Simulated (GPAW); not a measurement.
Crystal: SnS.

```
Sn S
1.0
     0.00000    3.26514    3.26514
     3.26514    0.00000    3.26514
     3.26514    3.26514    0.00000
Sn S
1 1
Cartesian
  0.0000 0.0000 0.0000
  1.6326 1.6326 1.6326
```

Measurements of this composition are mostly on another form, of space group No. 62.

Base run:

```yaml
Program: GPAW 26.7.0
Functional: LDA
Potentials_or_basis: the program's PAW data sets (release 1.2.1) made for this functional
Cutoff: 450 eV
Basis: pw
k_mesh: 6 × 6 × 6
Occupations: fermi-dirac, width 0.001 eV
Spin: no spin polarisation
```

Its results: band gap on the k mesh 0.19 eV, indirect (least direct gap 0.64 eV); electronic dielectric tensor (diagonal) 10.19.

Q: The run is repeated on the same cell with these changes: functional from LDA to RPBE. What comes out?

A: Band gap on the k mesh 0.43 eV, indirect (least direct gap 0.83 eV); electronic dielectric tensor (diagonal) 8.38.

Caveats: the gap is small at this level, which inflates the dielectric constant; the long-wavelength limit can be off by a per cent or two; spin-orbit coupling is left out, which moves the levels of the heavy elements.

A k mesh can miss the band edges.

Of two timed runs behind this (inputs of 2 atoms), the shorter took 3.3 min of wall time and the longer 8.1 min, on one thread of Arm Neoverse V2 or Intel Xeon at 2.5 GHz (Skylake/Cascade Lake). The hosts were shared with other jobs, which can slow a run.
